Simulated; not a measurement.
Crystal: HgS.

```
Hg S
1.0
     0.00000    2.92585    2.92585
     2.92585    0.00000    2.92585
     2.92585    2.92585    0.00000
Hg S
1 1
Direct
  0.00000 0.00000 0.00000
  0.75000 0.75000 0.75000
```

Measurements of this composition are mostly on another form, of space group No. 152.

Program: an electronic-structure code. Alike in all runs: task band structure; potentials or basis built-in PAW; no spin polarisation; cell as given; k mesh 4 × 4 × 4; smearing fermi-dirac 0.05 eV; the mesh is coarse, so values aren't converged.

**Question.** Order these runs on this cell by their pressure, lowest first.
A. level HSE06; cutoff (eV) 420
B. level r2SCAN50; cutoff (eV) 500
C. level HF; cutoff (eV) 420

**Answer.** B (0.5 GPa), A (2.5 GPa), C (7.8 GPa).

Caveats: all runs use coarse meshes; the PAW data sets come from PBE, with cores solved anew for the run's functional, which leaves a small shift of forces and pressure; the thresholds are loose for stress.

Wall times with 2 atoms in the input: HSE06 band structure, 83 s; HF band structure, 88 s; r2SCAN50 band structure, 1.9 min. They ran on 2 threads of Intel Xeon at 2.7 GHz. The times give a sense of scale, and aren't a controlled comparison. The hosts were shared with other jobs. The program was a development build.
